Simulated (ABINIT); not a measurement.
Set up this calculation in ABINIT 10.8.3 (patched build), as the native input.

| Quantity | Value |
| --- | --- |
| Task | equation of state |
| Functional | LDA |
| Potentials or basis | JTH PAW LDA v2.0 |
| Cutoff | 408 eV |
| k mesh | 11 × 11 × 11 |
| Occupations | fermi-dirac, width 0.05 eV |
| Spin | no spin polarisation |
| Fine-grid cutoff | 816.342 eV |

The system is Ti.

```
Ti
1.0
    -1.64100    1.64100    1.64100
     1.64100   -1.64100    1.64100
     1.64100    1.64100   -1.64100
Ti
1
Direct
  0.00000 0.00000 0.00000
```

This isn't the form of Ti at room conditions, which is hcp.

The input as run:

run.abi

```
ndtset 7
getwfk -1
scalecart1 3*0.9795861087
scalecart2 3*0.9864848297
scalecart3 3*0.9932883884
scalecart4 3*1.0000000000
scalecart5 3*1.0066227096
scalecart6 3*1.0131594038
scalecart7 3*1.0196128224

pp_dirpath "./"
pseudos "Ti.LDA_PW-JTH.xml"

acell 3*1.0
rprim
    -3.1010405705     3.1010405705     3.1010405705
     3.1010405705    -3.1010405705     3.1010405705
     3.1010405705     3.1010405705    -3.1010405705
ntypat 1
znucl 22
natom 1
typat 1
xred
     0.0000000000     0.0000000000     0.0000000000

ecut 15.0
pawecutdg 30.0

kptopt 1
ngkpt 11 11 11
nshiftk 1
shiftk 0.0 0.0 0.0

ixc 7

nband 10
occopt 3
tsmear 0.05 eV

nstep 100
tolvrs 1.0e-9

iomode 3
prtwf 1
prtden 0
prteig 0
prtebands 0
enunit 1
```

Potentials or basis: JTH PAW LDA v2.0.

Run with:

```sh
$ abinit run.abi > log 2>&1
```

It gave:

```json
{"Equilibrium volume": "15.89 Å³/atom (rough: see the caveat)", "Bulk modulus": "121 GPa (rough)"}
```

Caveat: pressures at fixed basis lie under the slope of the energies; the minimum lies near or beyond the end of the volumes run.

Wall time 28 s on 1 thread of Arm Neoverse V1, on a shared host, peak memory 0.13 GiB.
